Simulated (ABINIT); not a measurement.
# YbI2 (P-3m1) in ABINIT: notebook, part 2 of 2

ABINIT 10.8.3 (patched build). Earlier steps stand in the parts before.

## 3. Hund's J by linear response, LDA+U, collinear spin, ferromagnetic start

run.abi

```
ndtset 4

pp_dirpath "./"
pseudos "Yb.LDA_PW-JTH.xml, I.LDA_PW-JTH.xml"

structure "poscar:POSCAR"
natom 3

ecut 20.0
pawecutdg 40.0

kptopt 2
ngkpt 4 4 2
nshiftk 1
shiftk 0.0 0.0 0.0

ixc 7

nband 27
occopt 3
tsmear 0.05 eV

nsppol 2
spinat
     0.0000000000     0.0000000000     1.0000000000
     0.0000000000     0.0000000000     0.0000000000
     0.0000000000     0.0000000000     0.0000000000
nsym 1

usepawu 1
lpawu 3 -1
upawu 0.0 0.0 eV
jpawu 0.0 0.0 eV
dmatpuopt 1

nstep 120
tolvrs 1.0e-9

prteig 0
prtebands 0
prtden 0
prtwf 0

irdwfk 1
macro_uj 4
pawujat 1
pawujv1 -0.15 eV
pawujv2 -0.05 eV
pawujv3 0.05 eV
pawujv4 0.15 eV
```

POSCAR

```
YbI2
1.0
    4.4956981404      0.0000000000      0.0000000000
   -2.2478490702      3.8933887973      0.0000000000
    0.0000000000      0.0000000000      7.6970320000
Yb I
1 2
Direct
    0.0000000000      0.0000000000      0.0000000000  Yb
    0.6666666667      0.3333333333      0.2308810000  I
    0.3333333333      0.6666666667      0.7691190000  I
```

gs.abi

```
pp_dirpath "./"
pseudos "Yb.LDA_PW-JTH.xml, I.LDA_PW-JTH.xml"

structure "poscar:POSCAR"
natom 3

ecut 20.0
pawecutdg 40.0

kptopt 2
ngkpt 4 4 2
nshiftk 1
shiftk 0.0 0.0 0.0

ixc 7

nband 27
occopt 3
tsmear 0.05 eV

nsppol 2
spinat
     0.0000000000     0.0000000000     1.0000000000
     0.0000000000     0.0000000000     0.0000000000
     0.0000000000     0.0000000000     0.0000000000
nsym 1

usepawu 1
lpawu 3 -1
upawu 0.0 0.0 eV
jpawu 0.0 0.0 eV
dmatpuopt 1

nstep 120
tolvrs 1.0e-9

prteig 0
prtebands 0
prtden 0
```

Potentials or basis: JTH PAW LDA v2.0.

Run with:

```bash
> abinit gs.abi > log 2>&1
> ln -s gso_WFK runi_DS1_WFK
> ln -s gso_WFK runi_DS2_WFK
> ln -s gso_WFK runi_DS3_WFK
> ln -s gso_WFK runi_DS4_WFK
> abinit run.abi > log 2>&1
> lruj runo_DS1_LRUJ.nc runo_DS2_LRUJ.nc runo_DS3_LRUJ.nc runo_DS4_LRUJ.nc > lruj.log 2>&1
```

run.abo:

```text
.Version 10.8.3 of ABINIT
 DATASET    1 : space group P1 (#  1); Bravais aP (primitive triclinic)
================================================================================
 Values of the parameters that define the memory need for DATASET  1.
     intxc =       0    ionmov =       0      iscf =      17    lmnmax =      32
     lnmax =       8     mgfft =      60  mpssoang =       4    mqgrid =    4142
     natom =       3  nloc_mem =       2    nspden =       2   nspinor =       1
    nsppol =       2      nsym =       1    n1xccc =       1    ntypat =       2
    occopt =       3   xclevel =       1
       mpw =        3890          nfft =       77760          nkpt =          20
 PAW method is used; the additional fine FFT grid is defined by:
   mgfftf=        90    nfftf =    225000
================================================================================
================================================================================
[... 29 lines left out ...]
 DATASET    4 : space group P1 (#  1); Bravais aP (primitive triclinic)
================================================================================
 Values of the parameters that define the memory need for DATASET  4.
     intxc =       0    ionmov =       0      iscf =      17    lmnmax =      32
     lnmax =       8     mgfft =      60  mpssoang =       4    mqgrid =    4142
     natom =       3  nloc_mem =       2    nspden =       2   nspinor =       1
    nsppol =       2      nsym =       1    n1xccc =       1    ntypat =       2
    occopt =       3   xclevel =       1
       mpw =        3890          nfft =       77760          nkpt =          20
 PAW method is used; the additional fine FFT grid is defined by:
   mgfftf=        90    nfftf =    225000
================================================================================
================================================================================

--------------------------------------------------------------------------------
------------- Echo of variables that govern the present computation ------------
--------------------------------------------------------------------------------
 -outvars: echo values of preprocessed input variables --------
            acell      1.0000000000E+00  1.0000000000E+00  1.0000000000E+00 Bohr
              amu      1.73040000E+02  1.26904470E+02
         atvshift1      -0.00551   -0.00551   -0.00551   -0.00551   -0.00551
                        -0.00551   -0.00551    0.00551    0.00551    0.00551
                         0.00551    0.00551    0.00551    0.00551    0.00000
                         0.00000    0.00000    0.00000    0.00000    0.00000
                         0.00000    0.00000    0.00000    0.00000    0.00000
                         0.00000    0.00000    0.00000    0.00000    0.00000
                         0.00000    0.00000    0.00000    0.00000    0.00000
                         0.00000    0.00000    0.00000    0.00000    0.00000
                         0.00000    0.00000
         atvshift2      -0.00184   -0.00184   -0.00184   -0.00184   -0.00184
                        -0.00184   -0.00184    0.00184    0.00184    0.00184
                         0.00184    0.00184    0.00184    0.00184    0.00000
                         0.00000    0.00000    0.00000    0.00000    0.00000
                         0.00000    0.00000    0.00000    0.00000    0.00000
                         0.00000    0.00000    0.00000    0.00000    0.00000
                         0.00000    0.00000    0.00000    0.00000    0.00000
                         0.00000    0.00000    0.00000    0.00000    0.00000
[... 4 lines left out ...]
                         0.00000    0.00000    0.00000    0.00000    0.00000
                         0.00000    0.00000    0.00000    0.00000    0.00000
                         0.00000    0.00000    0.00000    0.00000    0.00000
                         0.00000    0.00000    0.00000    0.00000    0.00000
                         0.00000    0.00000    0.00000    0.00000    0.00000
                         0.00000    0.00000
         atvshift4       0.00551    0.00551    0.00551    0.00551    0.00551
                         0.00551    0.00551   -0.00551   -0.00551   -0.00551
                        -0.00551   -0.00551   -0.00551   -0.00551    0.00000
[... 50 lines left out ...]
           useylm           1
           xangst      0.0000000000E+00  0.0000000000E+00  0.0000000000E+00
                       2.2478490704E+00  1.2977962656E+00  1.7770984452E+00
                      -2.2478492309E-10  2.5955925317E+00  5.9199335548E+00
            xcart      0.0000000000E+00  0.0000000000E+00  0.0000000000E+00
                       4.2478191155E+00  2.4524795093E+00  3.3582293602E+00
                      -4.2478194188E-10  4.9049590193E+00  1.1187053102E+01
             xred      0.0000000000E+00  0.0000000000E+00  0.0000000000E+00
                       6.6666666670E-01  3.3333333330E-01  2.3088100000E-01
                       3.3333333330E-01  6.6666666670E-01  7.6911900000E-01
            znucl       70.00000   53.00000

================================================================================

 chkinp: Checking input parameters for consistency, jdtset=   1.

 chkinp: Checking input parameters for consistency, jdtset=   2.
[... 34 lines left out ...]
 getcut: wavevector=  0.0000  0.0000  0.0000  ngfft=  50  50  90
         ecut(hartree)=     40.000   => boxcut(ratio)=   2.06773

--- Pseudopotential description ------------------------------------------------
- pspini: atom type   1  psp file is ./Yb.LDA_PW-JTH.xml
 Pseudopotential format is: paw10
 basis_size (lnmax)=  8 (lmn_size= 32), orbitals=   0   0   1   1   2   2   3   3
 Spheres core radius: rc_sph= 2.50225171
 Shapefunction is SIN type: shapef(r)=[sin(pi*r/rshp)/(pi*r/rshp)]**2
 Radius for shape functions =  2.30948513
 Compensation charge density is not taken into account in XC energy/potential

- pspini: atom type   2  psp file is ./I.LDA_PW-JTH.xml
 Pseudopotential format is: paw10
 basis_size (lnmax)=  4 (lmn_size=  8), orbitals=   0   0   1   1
 Spheres core radius: rc_sph= 2.30022271
 Shapefunction is SIN type: shapef(r)=[sin(pi*r/rshp)/(pi*r/rshp)]**2
 Radius for shape functions =  2.10879093
 Compensation charge density is not taken into account in XC energy/potential

   9.79156567E+03                                ecore*ucvol(ha*bohr**3)
--------------------------------------------------------------------------------

-inwffil : will read wavefunctions from disk file runi_DS1_WFK

 ******************************************
 DFT+U Method used: FLL
 ******************************************
[... 1113 lines left out ...]
-Cartesian components of stress tensor (GPa)         [Pressure= -2.2383E+00 GPa]
- sigma(1 1)=  2.38826475E+00  sigma(3 2)=  1.48857011E-06
- sigma(2 2)=  2.38826646E+00  sigma(3 1)=  5.37743722E-06
- sigma(3 3)=  1.93837396E+00  sigma(2 1)=  4.79370966E-06

== END DATASET(S) ==============================================================
================================================================================

 -outvars: echo values of variables after computation  --------
            acell      1.0000000000E+00  1.0000000000E+00  1.0000000000E+00 Bohr
           etotal1    -2.7205632300E+02
           etotal2    -2.7205626479E+02
           etotal3    -2.7205626479E+02
           etotal4    -2.7205632300E+02
            fcart1    -2.2670161932E-09  4.6733631864E-08  4.9358565482E-08
                      -5.2842327280E-10 -2.3540407999E-08 -5.9105174846E-03
                       2.7954394660E-09 -2.3193223865E-08  5.9104681260E-03
            fcart2    -3.4933878760E-08  1.1311805296E-08  4.4135960709E-09
                       1.7737477201E-08 -5.5756023222E-09 -5.8973539203E-03
                       1.7196401559E-08 -5.7362029736E-09  5.8973495067E-03
            fcart3     1.3960117927E-09  2.5326576703E-08  1.2903824167E-08
                      -1.1025609662E-09 -1.2598797215E-08 -5.8973616624E-03
                      -2.9345082649E-10 -1.2727779488E-08  5.8973487586E-03
            fcart4    -1.4931984490E-09  4.8952784513E-08  8.1719306616E-09
                      -2.7375421022E-09 -2.4825786534E-08 -5.9105088661E-03
                       4.2307405512E-09 -2.4126997978E-08  5.9105006941E-03
            rprim      8.4956382301E+00  0.0000000000E+00  0.0000000000E+00
                      -4.2478191151E+00  7.3574385286E+00  0.0000000000E+00
                       0.0000000000E+00  0.0000000000E+00  1.4545282462E+01
           strten1     8.1177770435E-05  8.1177722552E-05  6.5886274465E-05
                      -1.0913305284E-11  1.6178527908E-11 -1.0942702522E-10
           strten2     8.0879511163E-05  8.0879604676E-05  6.5773433425E-05
                      -3.7875439514E-11 -4.9809185166E-11 -1.0264860252E-10
           strten3     8.0875542275E-05  8.0875706329E-05  6.5769376586E-05
                      -5.8743496611E-11  3.9498873601E-11 -8.4220182135E-11
           strten4     8.1175468996E-05  8.1175527021E-05  6.5883991936E-05
                       5.0595469536E-11  1.8277537596E-10  1.6293487950E-10
           xangst      0.0000000000E+00  0.0000000000E+00  0.0000000000E+00
                       2.2478490704E+00  1.2977962656E+00  1.7770984452E+00
                      -2.2478492309E-10  2.5955925317E+00  5.9199335548E+00
             xred      0.0000000000E+00  0.0000000000E+00  0.0000000000E+00
                       6.6666666670E-01  3.3333333330E-01  2.3088100000E-01
                       3.3333333330E-01  6.6666666670E-01  7.6911900000E-01
 Calculation completed.
```

Wall time 24 min (1 thread of Intel Xeon Platinum 8375C at 2.90GHz (Ice Lake), shared host); peak memory 0.26 GiB.

Results:

| Item | Value |
| --- | --- |
| Free energy | -7403.0279 eV |
| Pressure | -2.2 GPa |
| Largest force | 0.303 eV/Å |
| Band gap on the k mesh | 0.62 eV, indirect (least direct gap 0.66 eV) |
| Net moment | 0.00 μB per cell |
| Hund's J from linear response | 0.46 eV |

Forces in eV/Å, atoms in the order of the input:
```
Yb   0.000  0.000  0.000
I    0.000  0.000 -0.303
I    0.000  0.000  0.303
```

Eigenvalues of the final occupation matrices:
```
  site  spin  trace                         eigenvalues
atom 1     1   6.79  0.97 0.97 0.97 0.97 0.97 0.97 0.97
atom 1     2   6.79  0.97 0.97 0.97 0.97 0.97 0.97 0.97
```

Caveat: the shifted atom has its images in every cell, so this scalar value isn't converged in cell size and belongs to these projectors alone; the starting moments collapsed, and a magnetic state may lie lower; spin-orbit coupling is left out, which moves the levels of the heavy elements. The state reached can hang on the start; a lower one may exist.
